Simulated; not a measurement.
Defects and dopants in ZrSiO4

Calculated with a plane-wave PAW code (scalar-relativistic, PAW set soft_2), not measured. The host crystal, relaxed (Kohn–Sham gap 4.59 eV):

```xyz
12
Lattice="-3.3388 3.3388 3.0117 3.3388 -3.3388 3.0117 3.3388 3.3388 -3.0117" Properties=species:S:1:pos:R:3 pbc="T T T"
Zr    0.0000    0.0000    0.0000
Zr    0.0000    3.3388    1.5059
Si    0.0000    0.0000    3.0117
Si    3.3388    0.0000    1.5059
O     3.3388    2.1117   -1.0862
O     4.5658    0.0000    0.4196
O     2.1117    0.0000    0.4196
O     0.0000    1.2271    1.9255
O     2.1117    3.3388    1.0862
O     3.3388    1.2271    2.5921
O     3.3388   -1.2271    2.5921
O     1.2271    0.0000    4.0980
```

Atoms are relaxed in small periodic supercells at the host's cell. Formation energies are those of the neutral defect, with atoms from and to the elements' standard states and no corrections; they are left out where an element with a U changes, an open 4f shell is known to end too high at times, atoms moved far or the cell holds a carrier in a band. Levels (charge-transition levels between lowest states, in eV over the host's valence band top) are given only between neighbouring charges that were both run, relaxed alike and hold no carrier in the host's bands; gaps are mostly too small at this level of theory, and levels shift with them. Distances are those to the atoms of the nearest element, out to 1.25 times the shortest (mean and range); atoms of other elements can lie among them. They are left out where the atom moved off its site or the cell is too small to hold the shell. Moments under 0.05 μB aren't shown.

| defect | method | host atoms | formation energy (eV) | moment on the added atom (μB) | nearest element, host → defect (Å) | levels (eV) | notes |
| --- | --- | --- | --- | --- | --- | --- | --- |
| H interstitial | PBE | 36 | ? | ? | – | – | c d |
| Li interstitial | PBE | 36 | – | – | – | – | c d e |
| O interstitial | PBE | 36 | 2.49 | – | – | – | c d |
| C on a Zr site | PBE | 36 | – | – | 8 O: 2.22 (2.15 to 2.28) → 2.27 (2.16 to 2.38) | – | a b e |
| S on an O site | PBE | 36 | 5.60 | – | 1 Si: 1.64 → 1.99 | – | b |
| Sc on a Zr site | PBE | 36 | – | – | 8 O: 2.22 (2.15 to 2.28) → 2.24 (2.15 to 2.33) | – | b e |
| Ti on a Zr site | PBE | 36 | 2.54 | – | 8 O: 2.22 (2.15 to 2.28) → 2.17 (2.13 to 2.21) | – | b |
| V on a Zr site | PBE | 36 | 5.56 | 0.91 | 8 O: 2.22 (2.15 to 2.28) → 2.15 (2.14 to 2.17) | (+1/0) 0.70 | b |
| Ga on a Zr site | PBE | 36 | – | – | 8 O: 2.22 (2.15 to 2.28) → 2.23 (2.13 to 2.32) | – | b e |

Notes: a, a small atom held on a large site by symmetry is probably on a saddle, so no energy is given; b, atoms kept the symmetry of the start, so a distorted state could lie lower; c, one start alone; d, one start site alone, and another structure may lie lower; e, the neutral cell holds a carrier in a band of the host.

Task: What does the calculation give for the withheld row?

Result: formation energy (eV): 3.18; moment on the added atom (μB): 0.45.

Among the PBE rows the formation energy rises in the order O interstitial (2.49), Ti on a Zr site (2.54), H interstitial (3.18), V on a Zr site (5.56), S on an O site (5.60).

Caveats: small cells.

Run times: 33 of the runs behind this took 2.3 s to 5.4 min of wall time each (median 21 s), on 8 threads of Arm Neoverse V1 or Arm Neoverse V2. Of these: PBE single point (5 runs, 36 atoms), 2.3 to 7 s each; PBE cell relaxation (5 runs, 12 atoms), 18 to 23 s each; PBE relaxation (15 runs, 36 to 37 atoms), 11 s to 5.4 min each; PBE phonon run (3 runs), 67 to 73 s each. Launch command: `dft run input.yaml --threads 8 --pin off --max-ram 16384MiB --backend cpu --events-out ev --progress --plain --runs-dir out`. Each time covers all that its run computed. The machines were shared, so the times are rough. The program was a development build.
